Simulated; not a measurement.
**Equation of state of ZnPt**

```xyz
2
Lattice="2.8509 0.0000 0.0000 0.0000 2.8509 0.0000 0.0000 0.0000 3.4946" Properties=species:S:1:pos:R:3 pbc="T T T"
Zn    1.4254    1.4254    1.7473
Pt    0.0000    0.0000    0.0000
```

Structure from Materials Project entry mp-894 (possibly hypothetical), not relaxed further.

Spin–orbit coupling is left out, though it moves levels of the heavy atoms by tenths of an eV or more.

Methods: DFT, r2SCAN, all-electron LAPW, scalar-relativistic; DFT, r2SCAN, PAW with the program's default frozen-core files, scalar-relativistic.

For LAPW: a Γ-centred 12×12×9 k mesh, Fermi–Dirac smearing of 0.05 eV, basis error target 0.5 meV/atom, no spin polarisation. PAW takes a cutoff of 500 eV at this cell (files made with PBE, cores remade for this functional). The runs share mesh, smearing and spin set-up. Plane-wave (PAW) pressures include the program's estimate of the Pulay term.

The cell above is scaled evenly, with fractional coordinates and shape held.

Q: Estimate the equilibrium volume and bulk modulus that full-potential LAPW gives for this fixed shape.

A: V0 = 14.15 Å³/atom, B0 = 197 GPa, B0′ = 5.1, from a third-order Birch–Murnaghan fit to these pressures:
| V/V(cell) | V (Å³/atom) | P, LAPW (GPa) | P, PAW (GPa) | free energy over the lowest listed, PAW (meV/atom) |
| --- | --- | --- | --- | --- |
| 0.9405 | 13.356 | 13.24 | 13.24 | 30.9 |
| 0.9800 | 13.917 | 3.44 | 3.44 | 2.4 |
| 1.0000 | 14.201 | -0.68 | -0.69 | 0.0 |
| 1.0200 | 14.485 | -4.34 | -4.35 | 4.5 |
| 1.0600 | 15.053 | -10.41 | -10.44 | 31.2 |

PAW's V0 lies 0.00 % from the all-electron value and its B0 0.1 %. With shape and internal coordinates held, B0 is an upper bound to the relaxed modulus.

Time and hardware: 10 timed runs behind this (inputs of 2 atoms) needed 13 to 98 s of wall time each (median 47 s), on one thread of Arm Neoverse V1. Launch command: `dft run input.yaml --threads 1 --pin off --max-ram 2048MiB --backend cpu --events-out ev --progress --plain --runs-dir out`. The hosts were shared with other jobs. The program was a development build.
